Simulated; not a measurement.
## Band structure of Hf₂Au

```
Hf Au
1.0
    -1.61545    1.61545    5.80285
     1.61545   -1.61545    5.80285
     1.61545    1.61545   -5.80285
Hf Au
2 1
Direct
  0.34000 0.34000 0.00000
  0.66000 0.66000 0.00000
  0.00000 0.00000 0.00000
```

Atom numbers follow the list: Hf1, Hf2, Au3.

The cell is COD entry 1510176, as deposited and not checked against the literature; nothing was relaxed.

Spin polarisation is left out, and whether a magnetic state lies lower isn't shown here.

Spin–orbit coupling is left out, though it moves levels of the heavy atoms by tenths of an eV or more.

Theory: DFT, PBE, all-electron LAPW, scalar-relativistic.

The runs use a Γ-centred 14×14×14 k mesh, Fermi–Dirac smearing of 0.05 eV, basis error target 0.5 meV/atom, no spin polarisation.

Points in fractions of the reciprocal vectors of this cell: Γ (0, 0, 0), X (0, 0, 0.5), P (0.25, 0.25, 0.25), N (0, 0.5, 0), M (0.5, 0.5, -0.5), S (0.269, 0.731, -0.269), S0 (-0.269, 0.269, 0.269). The path joins them by straight lines in the order Γ–X–P–N–Γ–M–S–S0–Γ; legs that retrace an earlier one aren't tabulated. Energies are in eV from the Fermi level.

Task: Metal or insulator at this level of theory?

Result: No gap opens: metallic or semimetallic.

Task: Tabulate bands 60 to 66, counted from the lowest band of the run, along the path.

Result: 
```
k (1/Å)  point  band 60  band 61  band 62  band 63  band 64  band 65  band 66
   0.00      Γ    -4.26    -3.81    -1.73    -1.34     0.94     2.28     2.28
   0.20           -4.34    -3.50    -1.58    -1.46     0.97     1.60     2.20
   0.39           -4.59    -2.79    -1.71    -1.22     1.01     1.10     1.93
   0.59           -4.93    -1.96    -1.84    -0.84     0.91     0.98     1.55
   0.79           -4.78    -1.69    -1.55    -0.64     0.54     0.86     1.38
   0.98           -3.91    -1.88    -1.37    -0.61    -0.07     0.44     2.42
   1.18           -2.89    -2.38    -1.47    -0.73    -0.63     0.75     2.27
   1.38      X    -2.59    -2.10    -2.01    -1.06    -0.64     1.13     2.13
   1.41           -2.58    -2.09    -2.01    -1.11    -0.58     1.11     2.14
   1.45           -2.57    -2.07    -2.01    -1.22    -0.45     1.05     2.18
   1.49           -2.56    -2.04    -2.01    -1.34    -0.30     0.96     2.24
   1.53           -2.55    -2.02    -1.99    -1.46    -0.13     0.84     2.31
   1.57           -2.54    -2.02    -1.93    -1.57     0.04     0.70     2.40
   1.61           -2.53    -2.03    -1.86    -1.68     0.21     0.55     2.48
   1.65      P    -2.53    -2.03    -1.77    -1.77     0.38     0.38     2.51
   1.78           -2.48    -2.33    -1.71    -1.54     0.12     0.42     2.75
   1.92           -2.54    -2.39    -1.53    -1.42    -0.47     0.51     2.88
   2.06           -2.61    -2.39    -1.42    -1.27    -0.96     0.59     2.25
   2.20           -2.76    -2.62    -1.48    -1.15    -0.81     0.65     1.57
   2.34           -3.31    -2.62    -1.54    -0.98    -0.43     0.74     1.04
   2.48           -3.77    -2.62    -1.59    -0.85    -0.10     0.74     0.91
   2.62      N    -3.98    -2.62    -1.61    -0.81     0.03     0.66     1.07
   2.76           -4.30    -2.51    -1.66    -0.58     0.00     0.71     1.13
   2.91           -4.74    -2.53    -1.66    -0.54     0.31     0.83     1.24
   3.05           -4.72    -2.74    -1.62    -0.81     0.71     1.06     1.31
   3.19           -4.57    -3.03    -1.57    -1.13     0.90     1.22     1.56
   3.34           -4.41    -3.37    -1.49    -1.42     1.01     1.34     2.03
   3.48           -4.30    -3.67    -1.65    -1.38     0.96     1.81     2.21
   3.63      Γ    -4.26    -3.81    -1.73    -1.34     0.94     2.28     2.28
   3.70           -4.26    -3.92    -1.71    -1.27     0.92     2.18     2.18
   3.78           -4.26    -4.23    -1.65    -1.09     0.84     1.98     1.98
   3.86           -4.63    -4.26    -1.57    -0.89     0.73     1.78     1.78
   3.94           -4.71    -4.25    -1.46    -0.72     0.60     1.61     1.61
   4.01           -4.71    -4.25    -1.35    -0.60     0.47     1.49     1.49
   4.09           -4.71    -4.25    -1.26    -0.53     0.37     1.41     1.41
   4.17      M    -4.71    -4.25    -1.23    -0.50     0.33     1.39     1.39
   4.30           -4.67    -4.29    -1.21    -0.48     0.40     1.36     1.46
   4.43           -4.52    -4.40    -1.15    -0.43     0.60     1.28     1.65
   4.55           -4.56    -4.18    -1.09    -0.33     0.76     1.10     1.88
   4.68           -4.72    -3.67    -1.07    -0.23     0.60     0.74     1.69
   4.81           -4.76    -3.06    -1.16    -0.33     0.23     0.37     1.67
   4.94           -4.42    -2.44    -1.59    -0.59    -0.07     0.37     1.53
   5.07      S    -3.97    -2.30    -1.97    -0.57    -0.24     0.51     1.30
   5.15           -3.95    -2.43    -1.85    -0.63    -0.16     0.54     1.24
   5.23           -3.96    -2.55    -1.71    -0.74    -0.03     0.58     1.16
   5.31           -3.98    -2.61    -1.62    -0.80     0.03     0.64     1.08
   5.39           -3.98    -2.61    -1.62    -0.80     0.03     0.64     1.08
   5.47           -3.96    -2.55    -1.71    -0.74    -0.03     0.58     1.16
   5.55           -3.95    -2.43    -1.85    -0.63    -0.16     0.54     1.24
   5.63     S0    -3.97    -2.30    -1.97    -0.57    -0.24     0.51     1.30
   5.78           -4.08    -2.62    -1.73    -0.34    -0.26     0.76     1.09
   5.93           -4.56    -2.45    -1.78    -0.57     0.31     0.98     1.05
   6.08           -4.72    -2.21    -2.10    -0.83     0.86     0.93     1.23
   6.23           -4.61    -2.63    -1.92    -1.10     0.90     1.20     1.50
   6.38           -4.44    -3.18    -1.63    -1.41     1.06     1.23     2.01
   6.53           -4.31    -3.62    -1.64    -1.41     0.97     1.76     2.22
   6.68      Γ    -4.26    -3.81    -1.73    -1.34     0.94     2.28     2.28
```

Timing: the run behind this (3 atoms in its input) took 7.5 min of wall time on one thread of Arm Neoverse V2, with a peak memory of 2.2 GiB. The command was `dft run input.yaml --threads 1 --pin off --max-ram 4096MiB --backend cpu --events-out ev --progress --plain --runs-dir out`. The host was shared, so the time is rough. The program was a development build.
